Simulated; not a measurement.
**Stationary points along a deformation path in ZrAu**

Level of theory: DFT r2SCAN, scalar-relativistic, plane waves, PAW. The runs took a 500 eV cutoff, a Γ-centred 16×16×14 mesh and Gaussian smearing (0.15 eV). Spin–orbit coupling is left out, which can shift energies with elements as heavy as these. No spin polarisation. Energies are free energies at this smearing, counted from the undisturbed cell; pressure is positive in compression.

The starting cell (as given, not relaxed at this level; it stands at 0.2 GPa, and it needn't be the usual structure):

```xyz
2
Lattice="3.1657 0.0000 0.0000 0.0000 3.1657 0.0000 0.0000 0.0000 3.9175" Properties=species:S:1:pos:R:3 pbc="T T T"
Zr    0.0000    0.0000    0.0000
Au    1.5828    1.5828    1.9588
```

At fixed volume and fractional coordinates, lengths along (0.000, 0.000, 1.000) are scaled against those across it; ρ is that ratio over its starting value. V = 19.630 Å³/atom. Δσ is the stress along the axis less the mean stress across it (compression positive).

| ρ | ΔE (meV/atom) | Δσ (GPa) | space group |
| --- | --- | --- | --- |
| 0.850 | 27.0 | 0.44 | P4/mmm |
| 0.920 | 18.9 | 2.70 | P4/mmm |
| 1.000 | 0.0 | 2.00 | P4/mmm |
| 1.100 | -4.8 | -1.61 | P4/mmm |
| 1.200 | 30.4 | -8.17 | P4/mmm |

Q: How does the stress give the slope of the energy, and where is the energy stationary?

A: Along the path d ln(length) is 2/3 d ln ρ on the axis and −1/3 d ln ρ across it, so dE/d ln ρ = −(2/3) V Δσ: the energy falls with ρ where Δσ is positive. Δσ vanishes or changes sign between ρ = 1.000 and 1.100, a minimum (near 1.05 by linear interpolation). Pairs of stationary points between two samples would go unseen, and could change a minimum read from distant neighbours into a maximum.

Q: Integrate that slope from ρ = 1 to 0.850 by the trapezoid rule.

A: With V/N in Å³ and 1 eV/Å³ = 160.2 GPa the slopes at ρ = 1.000, 0.920, 0.850 are -163, -221, -36 meV/atom per unit of ln ρ. The steps add 16.0 + 10.2 = 26.2 meV/atom, against 27.0 from the energies; the trapezoid rule misses the curvature of the slope within each step.

Q: Is the start the lowest point of the path?

A: No: ρ = 1.100 lies 4.8 meV/atom lower, with no sampled rise above the start on the way. Volume and inner coordinates are held, so a relaxed structure there would lie lower still.

In a metal these slopes depend on the k mesh and the smearing.

Cost: 5 of the runs behind this (r2SCAN single point; inputs of 2 atoms) took 14 to 18 s of wall time each (median 15 s), on one thread (processor not recorded). The program was a development build.
